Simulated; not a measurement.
Computed with DFT PBE, scalar-relativistic, plane waves, PAW.

Settings: cutoff 420 eV, Γ-centred mesh 12×12×12 on the computed 2-atom cell, Gaussian smearing of 0.10 eV; no spin polarisation.

```yaml
crystal:
  lattice:
    - [2.89914, 0.00000, 0.00000]
    - [0.00000, 2.89914, 0.00000]
    - [0.00000, 0.00000, 3.34600]
  atoms:
    - { symbol: Zn, position: [0.44855, 0.50360, 0.49646] }
    - { symbol: Pd, position: [0.00000, 0.00000, 0.00000] }
```

**Question.** Is this geometry at equilibrium? Which atom feels the largest force?

**Answer.** It isn't. Atom 1 (Zn) feels (0.70, -0.05, 0.08) eV/Å, 0.707 eV/Å in size, and symmetry-related atoms feel the same size.

**Question.** Give all forces and the stress.

**Answer.**
```csv
atom,Fx,Fy,Fz
Zn1,0.700,-0.053,0.084
Pd2,-0.700,0.053,-0.084
```
Stress (GPa, compression positive):
```
 4.05 -0.13  0.24
-0.13  5.12 -0.02
 0.24 -0.02  6.06
```

Run time: the PBE single point behind this (2 atoms in its input) took 52 s (wall time) on one thread (processor not recorded). Command: `dft run input.yaml --threads 1 --pin off --max-ram 1331MiB --backend cpu --events-out ev --progress --plain --runs-dir out`. The program was a development build.
